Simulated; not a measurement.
## Pressure against volume: LaHg

```
La Hg
1.0
     3.89794    0.00000    0.00000
     0.00000    3.89794    0.00000
     0.00000    0.00000    3.89794
La Hg
1 1
Direct
  0.50000 0.50000 0.50000
  0.00000 0.00000 0.00000
```

Structure from Materials Project entry mp-734 (possibly hypothetical), not relaxed further.

Spin–orbit coupling is left out, though it moves levels of the heavy atoms by tenths of an eV or more.

Levels of theory: DFT, PBE, all-electron LAPW, scalar-relativistic; DFT, PBE, PAW with the program's default frozen-core files, scalar-relativistic.

For LAPW: a Γ-centred 9×9×9 k mesh, Fermi–Dirac smearing of 0.05 eV, basis error target 1 meV/atom, no spin polarisation. PAW takes a cutoff of 420 eV at this cell. The runs share mesh, smearing and spin set-up. Plane-wave (PAW) pressures include the program's estimate of the Pulay term.

The cell above is scaled evenly, with fractional coordinates and shape held.

(1) Estimate the equilibrium volume and bulk modulus that LAPW (all electrons) gives for this fixed shape.

Results:

(1) V0 = 30.09 Å³/atom, B0 = 50 GPa, B0′ = 4.4, from a third-order Birch–Murnaghan fit to these pressures:
```json
{"V/V(cell)": "0.9500", "V (Å³/atom)": "28.132", "P, LAPW (GPa)": "3.91", "P, PAW (GPa)": "3.89"}
{"V/V(cell)": "0.9750", "V (Å³/atom)": "28.872", "P, LAPW (GPa)": "2.27", "P, PAW (GPa)": "2.25"}
{"V/V(cell)": "1.0000", "V (Å³/atom)": "29.612", "P, LAPW (GPa)": "0.84", "P, PAW (GPa)": "0.82"}
{"V/V(cell)": "1.0250", "V (Å³/atom)": "30.353", "P, LAPW (GPa)": "-0.42", "P, PAW (GPa)": "-0.43"}
{"V/V(cell)": "1.0500", "V (Å³/atom)": "31.093", "P, LAPW (GPa)": "-1.51", "P, PAW (GPa)": "-1.53"}
```

Time and hardware: 10 timed runs behind this (inputs of 2 atoms) took 4.3 to 24 s of wall time each (median 10 s), on one thread of Arm Neoverse V2. Launch command: `dft run input.yaml --threads 1 --pin off --max-ram 2048MiB --backend cpu --events-out ev --progress --plain --runs-dir out`. The hosts were shared with other jobs. The program was a development build.
